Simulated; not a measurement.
**C: Si on a C site**

Level of theory: DFT PBE+D3(BJ), scalar-relativistic, plane waves, PAW. (420 eV cutoff, 7×7×7 k-mesh, Gaussian smearing of 0.10 eV, no spin polarisation)

Host crystal, relaxed:

```
CELL_PARAMETERS angstrom
2.46474 0.00000 0.00000
-1.23237 2.13453 0.00000
0.00000 0.00000 3.56743
ATOMIC_POSITIONS crystal
C 0.33333 0.66667 0.00000
C 0.66667 0.33333 0.00000
```

Supercell of 18 atoms, rows in host cell vectors: 1 -1 1; 1 2 1; -2 -1 1. Atoms relax at the host's cell, keeping the symmetry that the supercell leaves at the site. The cell is small, so energies carry finite-size errors of tenths of an eV. The host is a metal. Atoms are taken from and returned to the elements' standard states.

Defect: Si on a C site set at (0.333, 0.667, 0.000) of the host cell. In charge 0 some atom moved by up to 1.0 Å, so the relaxed defect can differ in kind from the start. Before relaxation its nearest neighbours are 3 C at 1.42 Å.

| charge | E_f at the valence band top (eV) | moment (μB) | largest move (Å) | atoms near the site |
| --- | --- | --- | --- | --- |
| 0 | 4.47 | 0.00 | 1.04 | 3 C at 1.75 Å |

Wall times with 18 atoms in the input, where recorded: PBE+D3(BJ) single point, 6 s on 4 threads of Arm Neoverse V2; PBE+D3(BJ) relaxation, 2.4 min on 4 threads of Intel Xeon Platinum 8124M (Skylake/Cascade Lake). Each time covers all that its run computed. The machines were shared with other jobs. The program was a development build.
